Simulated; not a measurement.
# CdCO3: the band gap up the ladder of functionals

One table from this session's results is given with a row withheld; the runs are named, their logs left out.

Code: an electronic-structure code. PAW datasets, plane waves. Computed at 0 K without zero-point motion; spin polarisation is off.

**The structure to begin with**

The cell was relaxed beforehand with r2SCAN.

Space group R-3c (No. 167), trigonal; a = 4.943 Å, c = 16.296 Å in the conventional setting, 11.50 Å³ an atom. Around Cd lie 6 O at 2.30 Å; around C lie 3 O at 1.29 Å; around O lie 1 C at 1.29 Å.

As a file:

```cif
data_structure
_symmetry_space_group_name_H-M 'P 1'
_symmetry_Int_Tables_number 1
_cell_length_a 6.1360
_cell_length_b 6.1360
_cell_length_c 6.1360
_cell_angle_alpha 47.509
_cell_angle_beta 47.509
_cell_angle_gamma 47.509
_cell_volume 114.95
loop_
_atom_site_label
_atom_site_type_symbol
_atom_site_fract_x
_atom_site_fract_y
_atom_site_fract_z
_atom_site_occupancy
Cd1 Cd 0.00000 0.00000 0.00000 1
Cd2 Cd 0.50000 0.50000 0.50000 1
C1 C 0.25000 0.25000 0.25000 1
C2 C 0.75000 0.75000 0.75000 1
O1 O 0.51015 0.98985 0.25000 1
O2 O 0.25000 0.51015 0.98985 1
O3 O 0.98985 0.25000 0.51015 1
O4 O 0.48985 0.01015 0.75000 1
O5 O 0.75000 0.48985 0.01015 1
O6 O 0.01015 0.75000 0.48985 1
```

Set-up of the first run:

The input, input.yaml:

```yaml
crystal:
  lattice:
    - [2.4716720928, 1.4270205482, 5.4318473025]
    - [-2.4716720928, 1.4270205482, 5.4318473025]
    - [0.0, -2.8540410962, 5.4318473025]
  atoms:
    - { symbol: Cd, position: [0.0, 0.0, 0.0] }
    - { symbol: Cd, position: [0.5, 0.5, 0.5] }
    - { symbol: C, position: [0.25, 0.25, 0.25] }
    - { symbol: C, position: [0.75, 0.75, 0.75] }
    - { symbol: O, position: [0.5101492304, 0.9898507696, 0.25] }
    - { symbol: O, position: [0.25, 0.5101492304, 0.9898507696] }
    - { symbol: O, position: [0.9898507696, 0.25, 0.5101492304] }
    - { symbol: O, position: [0.4898507696, 0.0101492304, 0.75] }
    - { symbol: O, position: [0.75, 0.4898507696, 0.0101492304] }
    - { symbol: O, position: [0.0101492304, 0.75, 0.4898507696] }
kpoints:
  mp_grid: { grid: [6, 6, 6] }
  band_path:
    path:
      - [[0.0, 0.0, 0.0], [0.5, 0.5, 0.5], [0.787321017853, 0.212678982147, 0.5]]
      - [[0.5, -0.212678982147, 0.212678982147], [0.5, 5.925919750596e-17, 1.15626760687e-16], [0.0, 0.0, 0.0], [0.3563394910735, -0.3563394910735, -3.574911419232e-34]]
      - [[0.6436605089265, 3.862882894804e-17, 0.3563394910735], [0.5, -3.600373781061e-17, 0.5], [0.0, 0.0, 0.0]]
    npoints: 10
hamiltonian:
  xc: pbe
scf:
  occupations: { method: fermi_dirac, width: 0.02 }
  n_extra_bands: 6
output:
  forces: true
  stress: true
  eigenvalues: true
  write_density: true
  write_potential: true
  elf: true
  volumetric_format: npy
```

The run is started by

```console
$ dft run input.yaml --threads 4 --pin off --max-ram 9216MiB --backend cpu --events-out ev --progress --plain --runs-dir out
```

Steps of the session up to this table: PBE bands along the symmetry lines; r2SCAN at the same geometry; Single point with HSE06; PBE+SOC at the same geometry; Single point with PBE0; LDA; Single point with DDH-PBE0; Hartree-Fock.

One table of the session follows, with a row left open; its other results are not shown here.

| level | gap (eV) |
| --- | --- |
| PBE | 2.89 |
| r2SCAN | 3.47 |
| HSE06 | 4.74 |
| PBE+SOC | 2.89 |
| PBE0 | 5.50 |
| LDA | ? |
| DDH-PBE0 | 6.02 |
| Hartree-Fock | 14.02 |

**Question.** Estimate the row for LDA.

The run gave: gap (eV): 2.69. In the column «gap (eV)» it is the lowest.

Meshes: PBE 6×6×6, r2SCAN 6×6×6, HSE06 4×4×4, PBE+SOC 6×6×6, PBE0 4×4×4, LDA 6×6×6, DDH-PBE0 4×4×4, Hartree-Fock 4×4×4

LDA gives the least gap, 2.69 eV, and Hartree-Fock the largest, 14.02 eV. PBE reaches 61 % of the HSE06 value, and r2SCAN 73 %. PBE0 lies 0.75 eV above HSE06, which differs from it by screening the long-range exchange.

Limits of these values: Warnings in the runs' records: stress exchange threshold loose, stress scf threshold loose.

Run times: 8 timed runs behind this (inputs of 10 atoms) took 2.1 s to 2.2 min of wall time each (median 57 s), on 4 threads (processor not recorded). For example: LDA single point, 2.1 s; PBE band structure, 3.8 s; r2SCAN single point, 4.6 s; PBE0 single point, 92 s; HSE06 single point, 1.8 min. This isn't a like-for-like benchmark. The program was a development build.
